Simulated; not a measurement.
## Band alignment of van der Waals layers

Plane-wave DFT, PBE (D3 dispersion in the geometry where needed), scalar-relativistic PAW potentials, cutoff 420 eV, no spin-orbit coupling; no spin polarisation. Each layer was relaxed alone in vacuum; layers built from a prototype may never have been made or may have a lower form. Levels count down from the vacuum level.

| layer | valence top (eV) | conduction bottom (eV) |
| --- | --- | --- |
| GaSe (P-6m2 as a slab) | 5.83 | 3.78 |
| ZrS₂ (P-3m1 as a slab) | 6.40 | 5.30 |
| NiO₂ (P-3m1 as a slab) | 8.11 | 6.79 |
| HfS₂ (P-3m1 as a slab, built from a prototype) | 6.34 | 5.13 |

Problem. Line the vacuum levels up. What type is each pair, where do electrons and holes collect, and what gap is left across the pair?

Solution.
```tsv
pair	type	electrons	holes	highest valence top to lowest conduction bottom (eV)
GaSe / ZrS₂	II (staggered)	ZrS₂	GaSe	0.53
GaSe / NiO₂	III (broken)	NiO₂	GaSe	-0.96
GaSe / HfS₂	II (staggered)	HfS₂	GaSe	0.70
ZrS₂ / NiO₂	III (broken)	NiO₂	ZrS₂	-0.39
ZrS₂ / HfS₂	II (staggered), close call	ZrS₂	HfS₂	1.04
NiO₂ / HfS₂	III (broken)	NiO₂	HfS₂	-0.45
```

Electrons fall to the conduction band that lies deepest under vacuum, holes rise to the shallowest valence band. Type II parts the carriers (detectors, tunnel transistors once the gap left is small), type I gathers them (emitters), and in type III charge moves over until a dipole builds up, so the rule fails there. It holds best for weak coupling; no stack was computed, and quasiparticle corrections widen the gap of a free layer by about 1 eV or more. That can turn type III into II. A close call has an offset or a gap across the pair under 0.1 eV in size, or puts a carrier in the layer whose edges move out most (as a rule the one with the wider gap) by a margin that the corrections can undo; such pairs can change type.

Spin-orbit coupling, left out, can lift the valence top by a tenth of an eV or more in selenides, tellurides and layers of other heavy elements.

Cost: about 5.2 core-minutes for the runs cited, on Intel Xeon 6975P-C (Granite Rapids), AMD EPYC 7R43 (Zen 3) (shared hosts).